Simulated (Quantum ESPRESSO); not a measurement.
**AlGaN2: equation of state with PBEsol**

AlGaN2:

```
Ga Al N
1.0
     3.14528    0.00000    0.00000
    -1.57264    2.72389    0.00000
     0.00000    0.00000    5.09689
Ga Al N
1 1 2
Direct
  0.66667 0.33333 0.49717
  0.00000 0.00000 0.99926
  0.00000 0.00000 0.62816
  0.66667 0.33333 0.11180
```

The cell comes from a database or a generator and needn't be the stable form of this composition.

```
Program             : Quantum ESPRESSO 7.5
Task                : equation of state
Functional          : PBEsol
Potentials or basis : GBRV 1.5 PBEsol
Cutoff              : 762 eV
Density cutoff      : 6095 eV
k mesh              : 10 × 10 × 5
Occupations         : fermi-dirac, width 0.05 eV
Spin                : no spin polarisation
```

```yaml
Equilibrium_volume: 10.95 Å³/atom
Bulk_modulus_at_fixed_shape_and_positions: 195 GPa
Pressure_derivative_of_the_bulk_modulus: 4.2
```

Energy against volume, from the lowest point:
```
volume (Å³/atom)  energy (meV/atom)
          10.262              29.70
          10.480              13.37
          10.698               3.69
          10.917               0.00
          11.135               1.72
          11.353               8.31
          11.572              19.31
```

All runs of the series together: 110 s on 2 threads of Intel(R) Xeon(R) 6975P-C (Granite Rapids), on a shared host.

Caveat: the cell was scaled at fixed shape and fractional positions, which overstates the stiffness of a crystal with free parameters, most of all of layers and chains.
